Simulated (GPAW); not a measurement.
Ag:

```
Ag
1.0
     0.00000    2.04275    2.04275
     2.04275    0.00000    2.04275
     2.04275    2.04275    0.00000
Ag
1
Cartesian
  0.0000 0.0000 0.0000
```

* Program: GPAW 26.7.0
* Task: relaxation of cell and atoms
* Functional: PBEsol
* Dispersion: D4
* Potentials or basis: PAW data sets generated in the run's folder for this functional
* Cutoff: 600 eV
* Basis: pw
* k mesh: 11 × 11 × 11
* Occupations: fermi-dirac, width 0.05 eV
* Spin: no spin polarisation

At the start: pressure -5.8 GPa; volume 17.05 Å³/atom.

**Question.** Where does the relaxation end?

**Answer.** Over 4 steps the energy falls by 16.2 meV/atom and the volume is 16.21 Å³/atom (-4.9 %); space group Fm-3m (No. 225, to 0.05 Å).

Step by step:
```
step  energy change (eV)  largest force (eV/Å)  pressure (GPa)  volume (Å³)
   1              0.0000                0.0000           -5.78        17.05
   2             -0.0124                0.0000           -2.97        16.60
   3             -0.0162                0.0000            0.33        16.17
   4             -0.0162                0.0000           -0.01        16.21
```

Final structure:
```cif
data_structure
_symmetry_space_group_name_H-M 'P 1'
_symmetry_Int_Tables_number 1
_cell_length_a 2.8410
_cell_length_b 2.8410
_cell_length_c 2.8410
_cell_angle_alpha 60.000
_cell_angle_beta 60.000
_cell_angle_gamma 60.000
_cell_volume 16.21
loop_
_atom_site_label
_atom_site_type_symbol
_atom_site_fract_x
_atom_site_fract_y
_atom_site_fract_z
_atom_site_occupancy
Ag1 Ag 0.00000 0.00000 0.00000 1
```

Caveat: the real-space grid changes only in steps as the cell moves; pairwise dispersion overbinds metals, which lowers pressure and volume.

Time and hardware: the PBEsol+D4 cell relaxation behind this took 47 s on one thread of Arm Neoverse V2. The host was shared with other jobs.
